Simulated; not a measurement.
# NMR crystallography of Li2S with arsenic replacing S: given against relaxed positions

Start: a supercell of Li2S (antifluorite type, Fm-3m) built from a computed structure from the Materials Project (it need not be an observed phase), with all atoms left at the host's positions.

Space group Fm-3m (No. 225); a = 11.3407 Å.

| site | Wyckoff | site symmetry | x | y | z |
| --- | --- | --- | --- | --- | --- |
| Li1 | 32f | .3m | 0.3750 | 0.3750 | 0.3750 |
| Li4 | 32f | .3m | 0.8750 | 0.6250 | 0.6250 |
| As | 4a | m-3m | 0.0000 | 0.0000 | 0.0000 |
| S18 | 24d | m.mm | 0.2500 | 0.2500 | 0.0000 |
| S24 | 4b | m-3m | 0.5000 | 0.5000 | 0.5000 |

One atom of each set is listed; the run and its k-mesh use a cell of 24 atoms with edges of 8.02, 8.02, 8.02 Å.

Level of theory: DFT, PBE, plane waves and PAW, scalar-relativistic, 420 eV cutoff, Γ-centred 3×3×3 k-points, Fermi–Dirac smearing 0.01 eV, cell charge -1.

The largest force at the start is 0.11 eV/Å. Relaxing the ions at fixed cell moves them by 0.023 Å at most (atom 8, Li) and 0.017 Å rms. End positions:

Li1 (0.3741, 0.3741, 0.3741)
Li4 (0.8762, 0.6238, 0.6238)
As (0.0000, 0.0000, 0.0000)
S18 (0.2500, 0.2500, 0.0000)
S24 (0.5000, 0.5000, 0.5000)

| site | moved (Å) | first shell before | first shell after | V_zz before (10²¹ V/m²) | η before |
| --- | --- | --- | --- | --- | --- |
| Li1 | 0.019 | 4 S at 2.46 Å | 4 S at 2.45–2.47 Å | 0.018 | 0.00 |
| Li4 | 0.023 | 1 As at 2.46 Å, 3 S at 2.46 Å | 1 As at 2.43 Å, 3 S at 2.46 Å | -0.100 | 0.00 |
| As | 0.000 | 8 Li at 2.46 Å | 8 Li at 2.43 Å | 0.00 | – |
| S18 | 0.000 | 8 Li at 2.46 Å | 8 Li at 2.45–2.46 Å | -1.90 | 0.07 |

Q: How do the gradients change?

A: 

| site | V_zz after | η after | change of V_zz |
| --- | --- | --- | --- |
| Li1 | 0.021 | 0.00 | 0.00 |
| Li4 | -0.10 | 0.00 | 0.00 |
| As | 0.00 | – | 0.00 |
| S18 | -1.57 | 0.08 | +0.33 |

The largest change of V_zz is on S18, from -1.90 to -1.57. In per cent, |V_zz| changes by -17 on S (all sites that start above 0.5). Other sites without a gradient aren't listed.

The defect repeats with the cell of 24 atoms, so it feels its images: sites between two images don't show the values beside a lone defect, and zeros or small values of η there can come from the images' arrangement. A uniform background compensates the cell's charge. With these PAW files V_zz is typically within 2 to 3 % of all-electron values, but misses above 10 % occur on Li.
Before: The neighbours have not yet relaxed around the defect (largest force 0.11 eV/Å), so a real crystal will differ.
After: The relaxation keeps the site symmetry m-3m of the start, so the impurity can't leave its site; a start off the site could end lower.

Run times: of two timed runs behind this (inputs of 24 atoms), the shorter needed 17 s of wall time and the longer 23 s, on one thread of Arm Neoverse V1. Launch command: `dft run input.yaml --threads 1 --pin off --max-ram 2560MiB --backend cpu --events-out ev --progress --plain --runs-dir out`. The machines were shared with other jobs. The program was a development build.
